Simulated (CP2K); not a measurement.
The system is SnP.

```
Sn P
1.0
     4.07270    0.00000    0.00000
     0.45082    4.04767    0.00000
    -2.26176   -2.02384    2.71577
Sn P
1 1
Cartesian
  0.0028 0.0025 0.0000
  2.5847 2.3128 0.0000
```

The cell comes from a database or a generator and needn't be the stable form of this composition.

Base run:

- Program: CP2K 2026.2
- Functional: PBEsol
- Potentials or basis: POTENTIAL_UZH Sn GTH-PBE-q4, P GTH-PBE-q5; TZVP-MOLOPT-PBE-GTH basis
- Density cutoff: 9184 eV
- k mesh: 10 × 10 × 10
- Occupations: fermi-dirac, width 0.05 eV
- Spin: no spin polarisation

Its results: band gap on the k mesh none (metal or under the smearing width); pressure 1.8 GPa; largest force 0.200 eV/Å.

Problem. The run is repeated on the same cell with these changes: functional from PBEsol to revPBE. What comes out?

Solution. Band gap on the k mesh none (metal or under the smearing width); pressure 3.2 GPa; largest force 0.121 eV/Å.

revPBE binds less tightly than PBEsol, so the same cell stands under more pressure.

Caveats: the potentials were made for another functional, which shifts forces and pressure; the basis of atomic orbitals isn't converged, which shifts pressures, moduli and gaps; spin-orbit coupling is left out, which moves the levels of the heavy elements (some runs).

Wall-clock times with 2 atoms in the input: revPBE single point, 26 s; PBEsol band structure, 26 s. They ran on one thread of Arm Neoverse V1. Launch command of the longer: `OMP_NUM_THREADS=1 cp2k.psmp -i snp_bands.inp -o snp_bands.out`. The times give a sense of scale, and aren't a controlled comparison. The hosts were shared with other jobs.
